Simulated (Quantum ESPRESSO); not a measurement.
# ZrB (Fm-3m) in Quantum ESPRESSO: settings compared

The runs below take ZrB through phonons, with PBEsol, PW91.

Everything below comes from runs of Quantum ESPRESSO 7.5. Logs are shortened: lines on timing, memory, paths and dates and some standing lists are left out, and cuts for length are marked.

## Step 1: The crystal as given

Symmetry: Fm-3m, No. 225, cubic system. The conventional cell has a = 4.650 Å, b = 4.650 Å, c = 4.650 Å, α = 90.00°, β = 90.00°, γ = 90.00°. Around Zr (site symmetry m-3m) lie 6 B at 2.33 Å. B (site symmetry m-3m) is surrounded by 6 Zr at 2.33 Å.

## Step 2: Phonons, PBEsol

Contents of pw.in:

```
&CONTROL
  calculation = 'scf'
  prefix = 'pwscf'
  outdir = './tmp'
  pseudo_dir = './pseudo'
  tprnfor = .true.
  tstress = .true.
  disk_io = 'low'
/
&SYSTEM
  ibrav = 0
  nat = 2
  ntyp = 2
  ecutwfc = 76
  nbnd = 13
  input_dft = 'pbesol'
  occupations = 'smearing'
  smearing = 'mv'
  degauss = 0.01469973
/
&ELECTRONS
  conv_thr = 4d-10
  electron_maxstep = 120
  mixing_beta = 0.5
/
ATOMIC_SPECIES
Zr    91.2240 Zr.upf
B     10.8100 B.upf
CELL_PARAMETERS angstrom
   0.0000000000    2.3250000000    2.3250000000
   2.3250000000    0.0000000000    2.3250000000
   2.3250000000    2.3250000000    0.0000000000
ATOMIC_POSITIONS crystal
Zr     0.0000000000    0.0000000000    0.0000000000
B      0.5000000000    0.5000000000    0.5000000000
K_POINTS automatic
7 7 7 0 0 0
```

Contents of relax.in:

```
&CONTROL
  calculation = 'vc-relax'
  prefix = 'pwscf'
  outdir = './tmp'
  pseudo_dir = './pseudo'
  tprnfor = .true.
  tstress = .true.
  disk_io = 'low'
  nstep = 40
  forc_conv_thr = 0.0001
  etot_conv_thr = 1d-06
/
&SYSTEM
  ibrav = 0
  nat = 2
  ntyp = 2
  ecutwfc = 76
  nbnd = 13
  input_dft = 'pbesol'
  occupations = 'smearing'
  smearing = 'mv'
  degauss = 0.01469973
/
&ELECTRONS
  conv_thr = 4d-10
  electron_maxstep = 120
  mixing_beta = 0.5
/
&IONS
  ion_dynamics = 'bfgs'
/
&CELL
  cell_dynamics = 'bfgs'
  press = 0
  press_conv_thr = 0.2
/
ATOMIC_SPECIES
Zr    91.2240 Zr.upf
B     10.8100 B.upf
CELL_PARAMETERS angstrom
   0.0000000000    2.3250000000    2.3250000000
   2.3250000000    0.0000000000    2.3250000000
   2.3250000000    2.3250000000    0.0000000000
ATOMIC_POSITIONS crystal
Zr     0.0000000000    0.0000000000    0.0000000000
B      0.5000000000    0.5000000000    0.5000000000
K_POINTS automatic
7 7 7 0 0 0
```

Contents of scf2.in:

```
&CONTROL
  calculation = 'scf'
  prefix = 'pwscf'
  outdir = './tmp'
  pseudo_dir = './pseudo'
  tprnfor = .true.
  tstress = .true.
  disk_io = 'low'
/
&SYSTEM
  ibrav = 0
  nat = 2
  ntyp = 2
  ecutwfc = 76
  nbnd = 13
  input_dft = 'pbesol'
  occupations = 'smearing'
  smearing = 'mv'
  degauss = 0.01469973
/
&ELECTRONS
  conv_thr = 1d-13
  electron_maxstep = 120
  mixing_beta = 0.5
  startingpot = 'file'
  startingwfc = 'file'
/
ATOMIC_SPECIES
Zr    91.2240 Zr.upf
B     10.8100 B.upf
CELL_PARAMETERS angstrom
   0.0000000000    2.4320817033    2.4320817033
   2.4320817033    0.0000000000    2.4320817033
   2.4320817033    2.4320817033    0.0000000000
ATOMIC_POSITIONS crystal
Zr     0.0000000000    0.0000000000    0.0000000000
B      0.5000000000    0.5000000000    0.5000000000
K_POINTS automatic
7 7 7 0 0 0
```

Contents of ph.in:

```
phonons of ZrB
&INPUTPH
  prefix = 'pwscf'
  outdir = './tmp'
  tr2_ph = 1d-18
  fildyn = 'dyn'
  niter_ph = 90
  alpha_mix(1) = 0.4
/
0.1767766953 0.7071067812 0.1767766953
```

Contents of relax_v0.99.in:

```
&CONTROL
  calculation = 'relax'
  prefix = 'pwscf'
  outdir = './tmp'
  pseudo_dir = './pseudo'
  tprnfor = .true.
  tstress = .true.
  disk_io = 'low'
  nstep = 30
  forc_conv_thr = 0.0001
  etot_conv_thr = 1d-06
/
&SYSTEM
  ibrav = 0
  nat = 2
  ntyp = 2
  ecutwfc = 76
  nbnd = 13
  input_dft = 'pbesol'
  occupations = 'smearing'
  smearing = 'mv'
  degauss = 0.01469973
/
&ELECTRONS
  conv_thr = 1d-13
  electron_maxstep = 120
  mixing_beta = 0.5
/
&IONS
  ion_dynamics = 'bfgs'
/
ATOMIC_SPECIES
Zr    91.2240 Zr.upf
B     10.8100 B.upf
CELL_PARAMETERS angstrom
   0.0000000000    2.4239475900    2.4239475900
   2.4239475900    0.0000000000    2.4239475900
   2.4239475900    2.4239475900    0.0000000000
ATOMIC_POSITIONS crystal
Zr     0.0000000000    0.0000000000    0.0000000000
B      0.5000000000    0.5000000000    0.5000000000
K_POINTS automatic
7 7 7 0 0 0
```

Contents of ph_v0.99.in:

```
phonons at 0.99 of the volume
&INPUTPH
  prefix = 'pwscf'
  outdir = './tmp'
  tr2_ph = 1d-18
  fildyn = 'dyn_v0.99'
  niter_ph = 90
  alpha_mix(1) = 0.4
/
0.1767766953 0.7071067812 0.1767766953
```

Contents of relax_v1.01.in:

```
&CONTROL
  calculation = 'relax'
  prefix = 'pwscf'
  outdir = './tmp'
  pseudo_dir = './pseudo'
  tprnfor = .true.
  tstress = .true.
  disk_io = 'low'
  nstep = 30
  forc_conv_thr = 0.0001
  etot_conv_thr = 1d-06
/
&SYSTEM
  ibrav = 0
  nat = 2
  ntyp = 2
  ecutwfc = 76
  nbnd = 13
  input_dft = 'pbesol'
  occupations = 'smearing'
  smearing = 'mv'
  degauss = 0.01469973
/
&ELECTRONS
  conv_thr = 1d-13
  electron_maxstep = 120
  mixing_beta = 0.5
/
&IONS
  ion_dynamics = 'bfgs'
/
ATOMIC_SPECIES
Zr    91.2240 Zr.upf
B     10.8100 B.upf
CELL_PARAMETERS angstrom
   0.0000000000    2.4401617683    2.4401617683
   2.4401617683    0.0000000000    2.4401617683
   2.4401617683    2.4401617683    0.0000000000
ATOMIC_POSITIONS crystal
Zr     0.0000000000    0.0000000000    0.0000000000
B      0.5000000000    0.5000000000    0.5000000000
K_POINTS automatic
7 7 7 0 0 0
```

Contents of ph_v1.01.in:

```
phonons at 1.01 of the volume
&INPUTPH
  prefix = 'pwscf'
  outdir = './tmp'
  tr2_ph = 1d-18
  fildyn = 'dyn_v1.01'
  niter_ph = 90
  alpha_mix(1) = 0.4
/
0.1767766953 0.7071067812 0.1767766953
```

Potentials or basis: PseudoDojo 0.4 SR PBE stringent.

Run with:

```sh
$ OMP_NUM_THREADS=1 pw.x -in pw.in > pw.out
$ OMP_NUM_THREADS=1 pw.x -in relax.in > relax.out
$ OMP_NUM_THREADS=1 pw.x -in scf2.in > scf2.out
$ OMP_NUM_THREADS=1 ph.x -in ph.in > ph.out
$ OMP_NUM_THREADS=1 pw.x -in relax_v0.99.in > relax_v0.99.out
$ OMP_NUM_THREADS=1 ph.x -in ph_v0.99.in > ph_v0.99.out
$ OMP_NUM_THREADS=1 pw.x -in relax_v1.01.in > relax_v1.01.out
$ OMP_NUM_THREADS=1 ph.x -in ph_v1.01.in > ph_v1.01.out
```

pw.out:

```text
This program is part of the open-source Quantum ESPRESSO suite
     for quantum simulation of materials; please cite
         "P. Giannozzi et al., J. Phys.:Condens. Matter 21 395502 (2009);
         "P. Giannozzi et al., J. Phys.:Condens. Matter 29 465901 (2017);
         "P. Giannozzi et al., J. Chem. Phys. 152 154105 (2020);
     in publications or presentations arising from this work. More details at

     IMPORTANT: XC functional enforced from input :
     Exchange-correlation= PBESOL
                           (   1   4  10   8   0   0   0)
     Any further DFT definition will be discarded
     Please, verify this is what you really want

     Message from routine setup:
     using ibrav=0 with symmetry is DISCOURAGED, use correct ibrav instead

     G-vector sticks info
     --------------------
     sticks:   dense  smooth     PW     G-vecs:    dense   smooth      PW
     Sum         805     805    253                15089    15089    2637

     Using Slab Decomposition

     bravais-lattice index     =            0
     lattice parameter (alat)  =       6.2135  a.u.
     unit-cell volume          =     169.6272 (a.u.)^3
     number of atoms/cell      =            2
     number of atomic types    =            2
     number of electrons       =        15.00
     number of Kohn-Sham states=           13
     kinetic-energy cutoff     =      76.0000  Ry
     charge density cutoff     =     304.0000  Ry
     scf convergence threshold =      4.0E-10
     mixing beta               =       0.5000
     number of iterations used =            8  plain     mixing
     Exchange-correlation= PBESOL
                           (   1   4  10   8   0   0   0)

     celldm(1)=   6.213507  celldm(2)=   0.000000  celldm(3)=   0.000000
     celldm(4)=   0.000000  celldm(5)=   0.000000  celldm(6)=   0.000000

[... 8 lines left out ...]
               b(3) = (  0.707107  0.707107 -0.707107 )

     PseudoPot. # 1 for Zr read from file:
     Zr.upf
     Pseudo is Norm-conserving + core correction, Zval = 12.0
     Generated using ONCVPSP code by D. R. Hamann
     Using radial grid of 1622 points,  6 beta functions with:
                l(1) =   0
                l(2) =   0
                l(3) =   1
                l(4) =   1
                l(5) =   2
                l(6) =   2

     PseudoPot. # 2 for B  read from file:
     B.upf
     Pseudo is Norm-conserving + core correction, Zval =  3.0
     Generated using ONCVPSP code by D. R. Hamann
     Using radial grid of 1534 points,  4 beta functions with:
                l(1) =   0
                l(2) =   0
                l(3) =   1
                l(4) =   1

     atomic species   valence    mass     pseudopotential
     Zr               12.00    91.22400     Zr( 1.00)
     B                 3.00    10.81000     B ( 1.00)

     48 Sym. Ops., with inversion, found

   Cartesian axes

     site n.     atom                  positions (alat units)
         1        Zr     tau(   1) = (   0.0000000   0.0000000   0.0000000  )
         2        B      tau(   2) = (   0.7071068   0.7071068   0.7071068  )

     number of k points=    20  Marzari-Vanderbilt smearing, width (Ry)=  0.0147
                       cart. coord. in units 2pi/alat
        k(    1) = (   0.0000000   0.0000000   0.0000000), wk =   0.0058309
        k(    2) = (   0.1010153   0.1010153  -0.1010153), wk =   0.0466472
        k(    3) = (   0.2020305   0.2020305  -0.2020305), wk =   0.0466472
        k(    4) = (   0.3030458   0.3030458  -0.3030458), wk =   0.0466472
        k(    5) = (   0.2020305  -0.0000000   0.0000000), wk =   0.0349854
        k(    6) = (   0.3030458   0.1010153  -0.1010153), wk =   0.1399417
[... 12 lines left out ...]
        k(   19) = (  -0.1010153  -0.5050763   0.7071068), wk =   0.1399417
        k(   20) = (   0.0000000  -0.4040610   0.6060915), wk =   0.1399417

     Dense  grid:    15089 G-vectors     FFT dimensions: (  36,  36,  36)

     Initial potential from superposition of free atoms

     starting charge      14.9974, renormalised to      15.0000
     Starting wfcs are   14 randomized atomic wfcs

     Self-consistent Calculation

     iteration #  1     ecut=    76.00 Ry     beta= 0.50
     Davidson diagonalization with overlap
     ethr =  1.00E-02,  avg # of iterations =  3.5

     total energy              =    -106.92787446 Ry
     estimated scf accuracy    <       0.17574531 Ry

     iteration #  2     ecut=    76.00 Ry     beta= 0.50
     Davidson diagonalization with overlap
     ethr =  1.17E-03,  avg # of iterations =  2.1

     total energy              =    -106.97788257 Ry
     estimated scf accuracy    <       0.01230851 Ry

     iteration #  3     ecut=    76.00 Ry     beta= 0.50
     Davidson diagonalization with overlap
     ethr =  8.21E-05,  avg # of iterations =  1.9

     total energy              =    -106.97975739 Ry
     estimated scf accuracy    <       0.00046680 Ry

     iteration #  4     ecut=    76.00 Ry     beta= 0.50
     Davidson diagonalization with overlap
     ethr =  3.11E-06,  avg # of iterations =  4.6

     total energy              =    -106.97983990 Ry
     estimated scf accuracy    <       0.00036430 Ry

     iteration #  5     ecut=    76.00 Ry     beta= 0.50
     Davidson diagonalization with overlap
     ethr =  2.43E-06,  avg # of iterations =  1.7
[... 22 lines left out ...]
     total energy              =    -106.97988203 Ry
     estimated scf accuracy    <       0.00000027 Ry

     iteration #  9     ecut=    76.00 Ry     beta= 0.50
     Davidson diagonalization with overlap
     ethr =  1.82E-09,  avg # of iterations =  2.0

     total energy              =    -106.97988207 Ry
     estimated scf accuracy    <          8.4E-10 Ry

     iteration # 10     ecut=    76.00 Ry     beta= 0.50
     Davidson diagonalization with overlap
     ethr =  5.61E-12,  avg # of iterations =  3.8

     total energy              =    -106.97988207 Ry
     estimated scf accuracy    <          4.6E-10 Ry

     iteration # 11     ecut=    76.00 Ry     beta= 0.50
     Davidson diagonalization with overlap
     ethr =  3.09E-12,  avg # of iterations =  1.1

     End of self-consistent calculation

          k = 0.0000 0.0000 0.0000 (  1917 PWs)   bands (ev):

   -32.0459  -9.8354  -9.8354  -9.8354   6.2384  16.4568  16.4568  16.4568
    18.2696  18.2696  18.4338  18.4338  18.4338

          k = 0.1010 0.1010-0.1010 (  1901 PWs)   bands (ev):

   -32.0230 -10.0316  -9.8536  -9.8536   6.7861  15.1444  15.6770  15.6770
    17.2634  17.2634  18.9974  21.3115  21.3115

          k = 0.2020 0.2020-0.2020 (  1901 PWs)   bands (ev):

   -31.9710 -10.4493  -9.8941  -9.8941   8.1642  13.2244  14.0933  14.0933
    18.5179  18.5179  19.7163  24.6184  24.6184

          k = 0.3030 0.3030-0.3030 (  1898 PWs)   bands (ev):

   -31.9289 -10.7645  -9.9262  -9.9262   9.7945  11.5509  13.2535  13.2535
    20.0378  20.0378  21.1373  23.9350  27.3907

          k = 0.2020-0.0000 0.0000 (  1892 PWs)   bands (ev):

   -32.0153 -10.0161  -9.9001  -9.9001   6.9446  14.5917  15.6432  16.0826
    16.0826  18.5550  19.7853  19.7853  22.4679

          k = 0.3030 0.1010-0.1010 (  1908 PWs)   bands (ev):

   -31.9730 -10.3260  -9.9580  -9.9417   7.9567  13.1205  14.3446  15.1838
    16.8826  19.1163  20.5666  22.1310  24.8650

          k = 0.4041 0.2020-0.2020 (  1906 PWs)   bands (ev):

   -31.9274 -10.6480 -10.0119  -9.9840   9.3318  11.8369  13.5747  14.0046
    18.2748  20.3710  21.4098  24.7214  25.1702

          k =-0.2020-0.4041 0.4041 (  1892 PWs)   bands (ev):

   -31.9133 -10.7397 -10.0714  -9.9591  10.3335  10.9210  13.4335  13.5108
    19.9028  20.0521  21.4185  24.5221  26.2403

          k =-0.1010-0.3030 0.3030 (  1895 PWs)   bands (ev):

   -31.9415 -10.5499 -10.0661  -9.9016   9.0139  12.2869  13.6166  13.8425
    18.4649  19.9224  20.9922  23.7214  25.9854

          k =-0.0000-0.2020 0.2020 (  1907 PWs)   bands (ev):

   -31.9903 -10.2325  -9.9727  -9.8544   7.5967  14.0635  14.5174  14.5633
    17.2393  18.8864  20.0210  21.4614  24.3674

          k = 0.4041-0.0000 0.0000 (  1912 PWs)   bands (ev):

   -31.9459 -10.3932 -10.0436 -10.0436   8.1903  12.7646  14.3164  16.2382
    16.2382  19.2728  21.6281  21.6281  25.4041

          k = 0.5051 0.1010-0.1010 (  1909 PWs)   bands (ev):

   -31.9099 -10.5749 -10.1478 -10.0869   8.6133  12.8104  13.7234  15.5486
    17.0088  20.5855  21.7777  22.3492  26.2197

          k =-0.1010-0.5051 0.5051 (  1897 PWs)   bands (ev):

   -31.8923 -10.6022 -10.3161 -10.0565   9.2357  12.3235  13.7366  14.4408
    18.2069  20.5095  21.6771  24.5586  25.1251

          k = 0.0000-0.4041 0.4041 (  1891 PWs)   bands (ev):

   -31.9064 -10.5428 -10.3311  -9.9745   9.7694  11.6800  13.6026  13.7536
    19.2571  20.1215  21.6812  23.3263  26.9499

          k = 0.6061-0.0000 0.0000 (  1896 PWs)   bands (ev):

   -31.8895 -10.6717 -10.1570 -10.1570   8.1552  13.5078  13.8953  16.9729
    16.9729  19.9534  21.6646  21.6646  25.9056

          k =-0.0000-0.6061 0.6061 (  1898 PWs)   bands (ev):

   -31.8816 -10.6602 -10.2583 -10.1437   8.3715  13.2948  14.1202  15.9714
    17.1921  21.1976  21.6707  21.7458  25.0921

          k = 0.4041 0.2020 0.0000 (  1903 PWs)   bands (ev):

   -31.9338 -10.4879 -10.1335  -9.9730   8.8092  12.3980  13.8332  14.4966
    17.5457  20.5013  21.4793  22.4097  26.0747

          k =-0.2020-0.4041 0.6061 (  1893 PWs)   bands (ev):

   -31.9020 -10.6128 -10.2411 -10.0321   9.5431  11.9145  13.6191  14.0081
    18.8496  20.3641  21.5092  24.0362  25.9114

          k =-0.1010-0.5051 0.7071 (  1885 PWs)   bands (ev):

   -31.8879 -10.6033 -10.2601 -10.1491   8.7110  13.4484  13.4518  14.8678
    18.0414  21.0433  21.6608  22.1204  25.5809

          k = 0.0000-0.4041 0.6061 (  1899 PWs)   bands (ev):

   -31.8844 -10.4854 -10.4375 -10.1286   9.1528  12.8542  13.6861  14.1424
    19.0106  20.0899  21.6961  23.5120  24.8418

     the Fermi energy is    14.5239 ev

!    total energy              =    -106.97988207 Ry
     estimated scf accuracy    <          1.5E-10 Ry
     smearing contrib. (-TS)   =      -0.00014471 Ry
     internal energy E=F+TS    =    -106.97973736 Ry

     The total energy is F=E-TS. E is the sum of the following terms:
     one-electron contribution =      -8.14669691 Ry
     hartree contribution      =      12.42374691 Ry
     xc contribution           =     -22.49787498 Ry
     ewald contribution        =     -88.75891237 Ry

     convergence has been achieved in  11 iterations

     Forces acting on atoms (cartesian axes, Ry/au):

     atom    1 type  1   force =     0.00000000    0.00000000    0.00000000
     atom    2 type  2   force =    -0.00000000   -0.00000000    0.00000000

     Total force =     0.000000     Total SCF correction =     0.000000

     Computing stress (Cartesian axis) and pressure

          total   stress  (Ry/bohr**3)                   (kbar)     P=      295.75
   0.00201047   0.00000000  -0.00000000          295.75        0.00       -0.00
   0.00000000   0.00201047   0.00000000            0.00      295.75        0.00
  -0.00000000   0.00000000   0.00201047           -0.00        0.00      295.75

=------------------------------------------------------------------------------=
   JOB DONE.
=------------------------------------------------------------------------------=
```

Wall time 52 min (1 thread of Arm Neoverse V1, shared host); peak memory 0.09 GiB.

What came out:

```yaml
Free_energy: -1455.8369 eV
Relaxed_volume: 14.39 Å³/atom
Relaxed_cell: a = 3.439 Å, b = 3.439 Å, c = 3.439 Å, α = 60.00°, β = 60.00°, γ = 60.00°
Space_group_after_relaxing_to_0.05_Å: Fm-3m (No. 225)
Pressure_after_relaxing: 0.0 GPa
Band_gap_on_the_k_mesh: none (metal or under the smearing width)
Highest_phonon_frequency_at_the_q_point_run: 502 cm⁻¹
```

Step by step:
| step | energy change (eV) | largest force (eV/Å) | pressure (GPa) | volume (Å³) |
| --- | --- | --- | --- | --- |
| 1 | 0.0000 | 0.0000 | 29.57 | 25.14 |
| 2 | -0.2982 | 0.0000 | -1.98 | 29.12 |
| 3 | -0.3003 | 0.0000 | -0.36 | 28.83 |
| 4 | -0.3004 | 0.0000 | 0.01 | 28.77 |
| 5 | -0.3004 | 0.0000 | 0.00 | 28.77 |

Final structure:
```xyz
2
Lattice="0.0000 2.4321 2.4321 2.4321 0.0000 2.4321 2.4321 2.4321 0.0000" Properties=species:S:1:pos:R:3 pbc="T T T"
Zr    0.0000    0.0000    0.0000
B     2.4321    2.4321    2.4321
```

Phonon frequencies in cm⁻¹ (negative: imaginary):
| q point | frequencies |
| --- | --- |
| (0.625, 0.250, 0.625) | 175 185 193 427 457 502 |

Phonon modes at q = (0.625, 0.250, 0.625) in reciprocal lattice units:
| mode | symmetry | cm⁻¹ |
| --- | --- | --- |
| 1 | B_1 | 175 |
| 2 | B_2 | 185 |
| 3 | A_1 | 193 |
| 4 | B_1 | 427 |
| 5 | A_1 | 457 |
| 6 | B_2 | 502 |

Mode Grüneisen parameters of phonons at q = (0.625, 0.250, 0.625) in reciprocal lattice units, in order of frequency: 0.26, 0.59, 0.76, 1.31, 1.27, 1.34

Frequencies at 99 % and 101 % of the volume (pressures 1.8 and -1.6 GPa), ions relaxed:
| mode | 99 % (cm⁻¹) | 101 % (cm⁻¹) | Grüneisen parameter |
| --- | --- | --- | --- |
| 1 | 175.0 | 174.1 | 0.26 |
| 2 | 186.5 | 184.3 | 0.59 |
| 3 | 194.3 | 191.4 | 0.76 |
| 4 | 433.1 | 421.9 | 1.31 |
| 5 | 463.0 | 451.4 | 1.27 |
| 6 | 508.8 | 495.3 | 1.34 |

Caveat: the k mesh is coarse; the mesh is thin for the phonons of a metal; the potentials were made for another functional, which shifts forces and pressure; the q point doesn't lie on the k mesh, which can shift a metal's frequencies strongly unless the mesh is converged.

(Continued in part 2 of 2.)
